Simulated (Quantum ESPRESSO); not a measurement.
# PbO (Litharge) (P1) in Quantum ESPRESSO: convergence with k mesh

Aim: find how far k mesh must go before the results for PbO (Litharge) settle, at PBE. This setting moves, with any that are tied to it; all else stays.

Program: Quantum ESPRESSO 7.5. These are calculated values, not measurements. Logs are shortened: lines on timing, memory, paths and dates and some standing lists are left out, and cuts for length are marked.

## (1) The cell of the first run

The typed cell holds 4 atoms: a = 3.990 Å, b = 3.990 Å, c = 5.010 Å, α = 90.00°, β = 90.00°, γ = 90.00°.

The cell isn't the ideal one: atoms moved at random, drawn with an rms of 0.05 Å.

## (2) With k mesh 1 × 1 × 1

The input, pw.in:

```
&CONTROL
  calculation = 'scf'
  prefix = 'pwscf'
  outdir = './tmp'
  pseudo_dir = './pseudo'
  tprnfor = .true.
  tstress = .true.
  disk_io = 'nowf'
/
&SYSTEM
  ibrav = 0
  nat = 4
  ntyp = 2
  ecutwfc = 92
  nbnd = 38
  occupations = 'smearing'
  smearing = 'fd'
  degauss = 0.00367493
/
&ELECTRONS
  conv_thr = 8d-10
  electron_maxstep = 120
  mixing_beta = 0.5
/
ATOMIC_SPECIES
Pb   207.2000 Pb.upf
O     15.9990 O.upf
CELL_PARAMETERS angstrom
   3.9900000000    0.0000000000    0.0000000000
   0.0000000000    3.9900000000    0.0000000000
   0.0000000000    0.0000000000    5.0100000000
ATOMIC_POSITIONS crystal
Pb     0.5025100000    0.0002860000    0.7640710000
Pb    -0.0105290000    0.5078170000    0.2474320000
O      0.4947560000    0.5065610000   -0.0022200000
O     -0.0062690000    0.0124200000    0.0082440000
K_POINTS automatic
1 1 1 0 0 0
```

Potentials or basis: PseudoDojo 0.4 SR PBE stringent.

Launch:

```
OMP_NUM_THREADS=1 pw.x -in pw.in > pw.out
```

It took 6.9 s on 1 thread of Arm Neoverse V1, shared host; peak memory 0.13 GiB.

Results:

| Quantity | Value |
| --- | --- |
| Free energy | -12316.0272 eV |
| Pressure | 10.6 GPa |
| Largest force | 1.909 eV/Å |
| Band gap on the k mesh | 1.92 eV, direct |

## (3) With k mesh 2 × 2 × 1

Edit pw.in of step 2 so:

```diff
@@ -37,2 +37,2 @@
 K_POINTS automatic
-1 1 1 0 0 0
+2 2 1 0 0 0
```

Potentials or basis: PseudoDojo 0.4 SR PBE stringent.

Launch:

```
OMP_NUM_THREADS=1 pw.x -in pw.in > pw.out
```

Run time: 22 s. Hardware: 1 thread of Arm Neoverse V1, shared host; peak memory 0.15 GiB.

Results:

- Free energy: -12319.3119 eV
- Pressure: 1.8 GPa
- Largest force: 0.596 eV/Å
- Band gap on the k mesh: 1.08 eV, indirect (least direct gap 1.88 eV)

## (4) With k mesh 2 × 2 × 2

Edit pw.in of step 3 so:

```diff
@@ -37,2 +37,2 @@
 K_POINTS automatic
-2 2 1 0 0 0
+2 2 2 0 0 0
```

Launch:

```
OMP_NUM_THREADS=1 pw.x -in pw.in > pw.out
```

Run time: 43 s. Hardware: 1 thread of Arm Neoverse V1, shared host; peak memory 0.2 GiB.

What came out:

- Free energy: -12319.5901 eV
- Pressure: 2.1 GPa
- Largest force: 0.370 eV/Å
- Band gap on the k mesh: 1.11 eV, indirect (least direct gap 1.98 eV)

## (5) With k mesh 3 × 3 × 2

Edit pw.in of step 4 so:

```diff
@@ -37,2 +37,2 @@
 K_POINTS automatic
-2 2 2 0 0 0
+3 3 2 0 0 0
```

Launch:

```
OMP_NUM_THREADS=1 pw.x -in pw.in > pw.out
```

Wall time 51 s (1 thread of Arm Neoverse V1, shared host); peak memory 0.19 GiB.

The run converged. Its results:

```
Free energy            : -12319.5885 eV
Pressure               : 2.4 GPa
Largest force          : 0.279 eV/Å
Band gap on the k mesh : 2.11 eV, indirect (least direct gap 2.46 eV)
```

## (6) With k mesh 4 × 4 × 3

Edit pw.in of step 5 so:

```diff
@@ -37,2 +37,2 @@
 K_POINTS automatic
-3 3 2 0 0 0
+4 4 3 0 0 0
```

Potentials or basis: PseudoDojo 0.4 SR PBE stringent.

Launch:

```
OMP_NUM_THREADS=1 pw.x -in pw.in > pw.out
```

It took 2.1 min on 1 thread of Arm Neoverse V1, shared host; peak memory 0.26 GiB.

It converged, with:

```
Free energy            : -12319.5787 eV
Pressure               : 2.5 GPa
Largest force          : 0.295 eV/Å
Band gap on the k mesh : 1.12 eV, indirect (least direct gap 2.03 eV)
```

## (7) With k mesh 5 × 5 × 4

Edit pw.in of step 6 so:

```diff
@@ -37,2 +37,2 @@
 K_POINTS automatic
-4 4 3 0 0 0
+5 5 4 0 0 0
```

Launch:

```
OMP_NUM_THREADS=1 pw.x -in pw.in > pw.out
```

Wall time 4 min (1 thread of Arm Neoverse V1, shared host); peak memory 0.37 GiB.

It converged, with:

```yaml
Free_energy: -12319.5828 eV
Pressure: 2.5 GPa
Largest_force: 0.293 eV/Å
Band_gap_on_the_k_mesh: 1.58 eV, indirect (least direct gap 2.46 eV)
```

## (8) With k mesh 6 × 6 × 4

Edit pw.in of step 7 so:

```diff
@@ -37,2 +37,2 @@
 K_POINTS automatic
-5 5 4 0 0 0
+6 6 4 0 0 0
```

Potentials or basis: PseudoDojo 0.4 SR PBE stringent.

Launch:

```
OMP_NUM_THREADS=1 pw.x -in pw.in > pw.out
```

pw.out:

```text
This program is part of the open-source Quantum ESPRESSO suite
     for quantum simulation of materials; please cite
[... 6 lines left out ...]
     --------------------
     sticks:   dense  smooth     PW     G-vecs:    dense   smooth      PW
     Sum        1653    1653    481                64077    64077    9855

     Using Slab Decomposition

     bravais-lattice index     =            0
     lattice parameter (alat)  =       7.5400  a.u.
     unit-cell volume          =     538.2451 (a.u.)^3
     number of atoms/cell      =            4
     number of atomic types    =            2
     number of electrons       =        56.00
     number of Kohn-Sham states=           38
     kinetic-energy cutoff     =      92.0000  Ry
     charge density cutoff     =     368.0000  Ry
     scf convergence threshold =      8.0E-10
     mixing beta               =       0.5000
     number of iterations used =            8  plain     mixing
     Exchange-correlation= PBE
                           (   1   4   3   4   0   0   0)

     celldm(1)=   7.540007  celldm(2)=   0.000000  celldm(3)=   0.000000
     celldm(4)=   0.000000  celldm(5)=   0.000000  celldm(6)=   0.000000

     crystal axes: (cart. coord. in units of alat)
               a(1) = (   1.000000   0.000000   0.000000 )
               a(2) = (   0.000000   1.000000   0.000000 )
               a(3) = (   0.000000   0.000000   1.255639 )

     reciprocal axes: (cart. coord. in units 2 pi/alat)
               b(1) = (  1.000000  0.000000  0.000000 )
               b(2) = (  0.000000  1.000000  0.000000 )
               b(3) = (  0.000000  0.000000  0.796407 )

     PseudoPot. # 1 for Pb read from file:
     Pb.upf
     Pseudo is Norm-conserving + core correction, Zval = 22.0
     Generated using ONCVPSP code by D. R. Hamann
     Using radial grid of 1692 points,  7 beta functions with:
                l(1) =   0
                l(2) =   0
                l(3) =   1
                l(4) =   1
                l(5) =   2
                l(6) =   2
                l(7) =   3

     PseudoPot. # 2 for O  read from file:
     O.upf
     Pseudo is Norm-conserving + core correction, Zval =  6.0
     Generated using ONCVPSP code by D. R. Hamann
     Using radial grid of  936 points,  5 beta functions with:
                l(1) =   0
                l(2) =   0
                l(3) =   1
                l(4) =   1
                l(5) =   2

     atomic species   valence    mass     pseudopotential
     Pb               22.00   207.20000     Pb( 1.00)
     O                 6.00    15.99900     O ( 1.00)

     No symmetry found

   Cartesian axes

     site n.     atom                  positions (alat units)
         1        Pb     tau(   1) = (   0.5025100   0.0002860   0.9593974  )
         2        Pb     tau(   2) = (  -0.0105290   0.5078170   0.3106853  )
         3        O      tau(   3) = (   0.4947560   0.5065610  -0.0027875  )
         4        O      tau(   4) = (  -0.0062690   0.0124200   0.0103515  )

     number of k points=    76  Fermi-Dirac smearing, width (Ry)=  0.0037
                       cart. coord. in units 2pi/alat
        k(    1) = (   0.0000000   0.0000000   0.0000000), wk =   0.0138889
        k(    2) = (   0.0000000   0.0000000   0.1991018), wk =   0.0277778
        k(    3) = (   0.0000000   0.0000000  -0.3982036), wk =   0.0138889
        k(    4) = (   0.0000000   0.1666667   0.0000000), wk =   0.0277778
        k(    5) = (   0.0000000   0.1666667   0.1991018), wk =   0.0277778
        k(    6) = (   0.0000000   0.1666667  -0.3982036), wk =   0.0277778
[... 68 lines left out ...]
        k(   75) = (   0.5000000  -0.3333333  -0.1991018), wk =   0.0277778
        k(   76) = (  -0.5000000   0.3333333   0.3982036), wk =   0.0277778

     Dense  grid:    64077 G-vectors     FFT dimensions: (  48,  48,  60)

     Initial potential from superposition of free atoms

     starting charge      55.9957, renormalised to      56.0000
     Starting wfcs are   34 randomized atomic wfcs +    4 random wfcs

     Self-consistent Calculation

     iteration #  1     ecut=    92.00 Ry     beta= 0.50
     Davidson diagonalization with overlap
     ethr =  1.00E-02,  avg # of iterations =  5.8

     total energy              =    -904.88956835 Ry
     estimated scf accuracy    <       1.41115363 Ry
[... 64 lines left out ...]
     iteration # 11     ecut=    92.00 Ry     beta= 0.50
     Davidson diagonalization with overlap
     ethr =  3.23E-11,  avg # of iterations =  2.0

     End of self-consistent calculation

          k = 0.0000 0.0000 0.0000 (  8097 PWs)   bands (ev):

  -128.3932-128.3414 -70.0923 -70.0836 -70.0764 -70.0435 -70.0316 -70.0253
    -7.8057  -7.3218  -5.6433  -5.6395  -5.5853  -5.5709  -5.5072  -5.4236
    -5.4209  -5.4202  -5.3969  -4.0802   3.2601   3.5891   6.2401   6.2906
     8.7268   8.8075   8.9005  10.3676  12.8274  15.8284  15.8659  16.0794
    16.9184  17.0885  17.8038  18.4058  20.6036  24.2970
[... 219 lines left out ...]
  -128.3931-128.3414 -70.0924 -70.0837 -70.0765 -70.0436 -70.0317 -70.0254
    -7.4794  -7.4774  -5.5636  -5.5355  -5.4823  -5.4533  -5.4500  -5.4387
    -5.4345  -5.4110  -4.6105  -4.6072   2.2920   2.3374   6.8080   6.8089
     8.3403   8.4193   9.4426   9.4570  12.3353  12.3383  15.8796  15.9365
    16.8719  16.8809  20.0179  20.0641  23.1954  23.1975

          k =-0.5000-0.5000-0.3982 (  8056 PWs)   bands (ev):

  -128.3931-128.3414 -70.0924 -70.0837 -70.0765 -70.0436 -70.0317 -70.0254
    -7.4785  -7.4764  -5.5470  -5.5052  -5.4966  -5.4945  -5.4823  -5.4630
    -5.4411  -5.4225  -4.5497  -4.5466   2.3370   2.3846   6.5827   6.5846
     8.0547   8.1375   9.4420   9.4562  13.7367  13.7491  15.1437  15.1640
    16.1308  16.1502  21.4829  21.5284  24.8174  24.8406
[... 195 lines left out ...]
  -128.3931-128.3414 -70.0924 -70.0836 -70.0764 -70.0436 -70.0317 -70.0253
    -7.6079  -7.4089  -5.5973  -5.5767  -5.5338  -5.5139  -5.4966  -5.4629
    -5.4301  -5.4095  -5.0580  -4.3825   2.5696   3.6827   6.0746   7.3225
     7.6545   8.3690   8.9609   9.5436  13.1845  13.8847  14.7172  16.5584
    17.3494  18.0949  19.7778  20.2589  22.1660  23.3744

          k =-0.3333-0.1667-0.1991 (  8028 PWs)   bands (ev):

  -128.3931-128.3414 -70.0924 -70.0836 -70.0764 -70.0436 -70.0317 -70.0253
    -7.6078  -7.4092  -5.5982  -5.5757  -5.5354  -5.5172  -5.4956  -5.4493
    -5.4287  -5.4183  -5.0579  -4.3859   2.5659   3.6796   6.0953   7.3568
     7.6213   8.3641   8.9625   9.5431  13.1504  13.8781  14.7478  16.4745
    17.3892  18.1112  19.7406  20.3679  22.1588  23.3936
[... 155 lines left out ...]
  -128.3931-128.3414 -70.0924 -70.0837 -70.0764 -70.0436 -70.0317 -70.0254
    -7.4875  -7.4837  -5.5651  -5.5488  -5.4992  -5.4814  -5.4667  -5.4638
    -5.4526  -5.4253  -4.6159  -4.5712   2.5523   2.6177   6.2970   6.3714
     8.5231   8.6039   9.1126   9.1292  13.8191  13.8631  14.7198  14.8466
    16.9126  16.9500  21.3521  21.4104  24.4355  24.4640

     the Fermi energy is    10.9422 ev

!    total energy              =    -905.47263900 Ry
     estimated scf accuracy    <          1.8E-10 Ry
     smearing contrib. (-TS)   =      -0.00000004 Ry
     internal energy E=F+TS    =    -905.47263896 Ry

     The total energy is F=E-TS. E is the sum of the following terms:
     one-electron contribution =    -517.69428981 Ry
     hartree contribution      =     264.31608779 Ry
     xc contribution           =    -152.89281709 Ry
     ewald contribution        =    -499.20161983 Ry

     convergence has been achieved in  11 iterations

     Forces acting on atoms (cartesian axes, Ry/au):

     atom    1 type  1   force =    -0.00644815    0.00575968    0.00171428
     atom    2 type  1   force =     0.00447296    0.00069032   -0.01046744
     atom    3 type  2   force =    -0.00180018   -0.00031082    0.01085528
     atom    4 type  2   force =     0.00377537   -0.00613917   -0.00210212

     Total force =     0.019629     Total SCF correction =     0.000169

     Computing stress (Cartesian axis) and pressure

          total   stress  (Ry/bohr**3)                   (kbar)     P=       24.69
   0.00014916  -0.00000069   0.00003730           21.94       -0.10        5.49
  -0.00000069   0.00024866  -0.00001369           -0.10       36.58       -2.01
   0.00003730  -0.00001369   0.00010575            5.49       -2.01       15.56

=------------------------------------------------------------------------------=
   JOB DONE.
=------------------------------------------------------------------------------=
```

Wall time 6 min (1 thread of Arm Neoverse V1, shared host); peak memory 0.48 GiB.

What came out:

```
Free energy            : -12319.5829 eV
Pressure               : 2.5 GPa
Largest force          : 0.293 eV/Å
Band gap on the k mesh : 1.12 eV, indirect (least direct gap 2.03 eV)
```

## (9) Summary

```
   k mesh  energy less the tightest run, at zero smearing (meV/atom)  pressure (GPa)  largest force (eV/Å)  gap on the mesh (eV)  SCF cycles  CPU time (s)  peak memory (GiB)
1 × 1 × 1                                                     888.90           10.62                 1.909                 1.923          12           6.9               0.13
2 × 2 × 1                                                      67.73            1.80                 0.596                 1.082          12            22               0.15
2 × 2 × 2                                                      -1.81            2.14                 0.370                 1.106          12            43                0.2
3 × 3 × 2                                                      -1.42            2.44                 0.279                 2.108          11            51               0.19
4 × 4 × 3                                                       1.04            2.49                 0.295                 1.124          11           130               0.26
5 × 5 × 4                                                       0.01            2.47                 0.293                 1.578          11           240               0.37
6 × 6 × 4                                                       0.00            2.47                 0.293                 1.125          11           360               0.48
```

Against the tightest run, the energy stays within 1 meV/atom from 5 × 5 × 4 on; the pressure stays within 0.1 GPa from 3 × 3 × 2 on; the largest force stays within 0.005 eV/Å from 4 × 4 × 3 on. Not settled before the last step: the gap on the mesh (to 0.01 eV). Meshes of other sizes hit other points, so gaps and Fermi surfaces needn't settle smoothly. The tightest run that finished is the yardstick and may itself not be fully converged.

Caveats: spin-orbit coupling is left out, which as a rule narrows the gap of such compounds by several tenths of an eV.
